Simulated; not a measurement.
**NaLaS2 in 5 trial structures**

NaLaS2 was placed in 5 structures, taken from a database of computed structures, borrowed from other compounds or built from prototypes, and relaxed with PBEsol and then r2SCAN+rVV10 in a PAW code, symmetry kept. Energies are static, from a final single point; gaps are the least over its mesh and special points. Computed values for non-magnetic cells; some structures come from databases, others from prototypes and may be hypothetical.

```json
{"start": "ordering on rocksalt", "ends in": "R-3m", "volume (Å³/atom)": "25.11", "energy, r2SCAN+rVV10 (meV/atom)": "0", "gap, r2SCAN+rVV10 (eV)": "2.85", "shaken (PBEsol)": "returns (8 atoms)"}
{"start": "GaCuS2 type (No. 122)", "ends in": "I-42d", "volume (Å³/atom)": "32.27", "energy, r2SCAN+rVV10 (meV/atom)": "320", "gap, r2SCAN+rVV10 (eV)": "3.33", "shaken (PBEsol)": "returns (8 atoms)"}
{"start": "ordering on rocksalt (b)", "ends in": "P4/mmm", "volume (Å³/atom)": "24.61", "energy, r2SCAN+rVV10 (meV/atom)": "64", "gap, r2SCAN+rVV10 (eV)": "1.06", "shaken (PBEsol)": "returns (8 atoms)"}
{"start": "database cell I4_1/amd (8 atoms)", "ends in": "I4_1/amd", "volume (Å³/atom)": "25.12", "energy, r2SCAN+rVV10 (meV/atom)": "1", "gap, r2SCAN+rVV10 (eV)": "2.72", "shaken (PBEsol)": "returns (8 atoms)"}
{"start": "NaAlTe2 type (No. 140)", "ends in": "I4/mcm", "volume (Å³/atom)": "21.75", "energy, r2SCAN+rVV10 (meV/atom)": "263", "gap, r2SCAN+rVV10 (eV)": "0.02", "shaken (PBEsol)": "falls 162 meV"}
```
Energies count from the lowest cell; the last column tells what a randomly displaced small cell does when relaxed without symmetry, which tests only the distortions that fit it.

The two lowest cells, from ordering on rocksalt and database cell I4_1/amd (8 atoms), differ by 1 meV an atom, too little for a functional to decide. Other structures, not tried here, could lie lower.

The falls are PBEsol's, in meV an atom on the shaken cell's own mesh; a cell that falls isn't a minimum, and its place in the table may change once it distorts.

The cells in order of energy (the first three):
- ordering on rocksalt: R-3m, 25.11 Å³ an atom. Around Na lie 6 S at 2.97 Å; around La lie 6 S at 2.89 Å; around S lie 3 La at 2.89 Å and 3 Na at 2.97 Å.
- database cell I4_1/amd (8 atoms): I4_1/amd, 25.12 Å³ an atom. Na is surrounded by 6 S at 2.89–3.13 Å; La is surrounded by 6 S at 2.88–2.89 Å; S is surrounded by 3 La at 2.88–2.89 Å and 3 Na at 2.89–3.13 Å.
- ordering on rocksalt (b): P4/mmm, 24.61 Å³ an atom. Around Na lie 6 S at 2.82–2.95 Å; around S lie 2 Na at 2.82 Å and 4 La at 2.95 Å; around La lie 6 S at 2.82–2.95 Å; around S lie 2 La at 2.82 Å and 4 Na at 2.95 Å.

The lowest symmetric cell:
```
CELL_PARAMETERS angstrom
2.10437 1.21496 6.54743
-2.10437 1.21496 6.54743
0.00000 -2.42992 6.54743
ATOMIC_POSITIONS crystal
Na 0.00000 0.00000 0.00000
La 0.50000 0.50000 0.50000
S 0.24640 0.24640 0.24640
S 0.75360 0.75360 0.75360
```

The runs are scalar-relativistic, without spin-orbit coupling.

Gaps or overlaps of about a tenth of an eV are at the limit of these meshes: between the points read a gap can be smaller or closed.

Wall times with 4 to 8 atoms in the input: r2SCAN+rVV10 single point (5 runs), 12 to 41 s each; PBEsol relaxation (10 runs), 11 s to 3.8 min each; r2SCAN+rVV10 relaxation (5 runs), 30 s to 3.3 min each. They ran on 2 to 4 threads of various Arm Neoverse and Intel Xeon processors. Launch command of the longest: `dft run input.yaml --threads 2 --pin off --max-ram 2211MiB --backend cpu --events-out ev --progress --plain --runs-dir out`. Each time covers all that its run computed. The hosts were shared, and the program was a development build.
